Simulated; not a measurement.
**InPt3 (Yixunite): equation of state with PBEsol**

Crystal: InPt3 (Yixunite).

```
Pt In
1.0
     3.98800    0.00000    0.00000
     0.00000    3.98800    0.00000
     0.00000    0.00000    3.98800
Pt In
3 1
Direct
  0.50000 0.00000 0.50000
  0.00000 0.50000 0.50000
  0.50000 0.50000 0.00000
  0.00000 0.00000 0.00000
```

- Program: an electronic-structure code
- Task: equation of state
- Functional: PBEsol
- Potentials or basis: built-in PAW
- Cutoff: 420 eV
- Density cutoff: 1680 eV
- k mesh: 7 × 7 × 7
- Occupations: fermi-dirac, width 0.05 eV
- Spin: no spin polarisation

The equilibrium volume is 15.92 Å³/atom. The bulk modulus is 228 GPa and the pressure derivative of the bulk modulus is 5.3.

Energy against volume, from the lowest point:
```csv
volume (Å³/atom),energy (meV/atom)
14.905,52.56
15.222,23.64
15.539,6.57
15.856,0.00
16.174,2.67
16.491,13.47
16.808,31.45
```

All runs of the series together: 12 s on 2 threads of Arm Neoverse V2, with other jobs on the host.

The run has no spin-orbit coupling, so splittings on Pt are missing. Zero-point motion and thermal expansion aren't in these numbers.
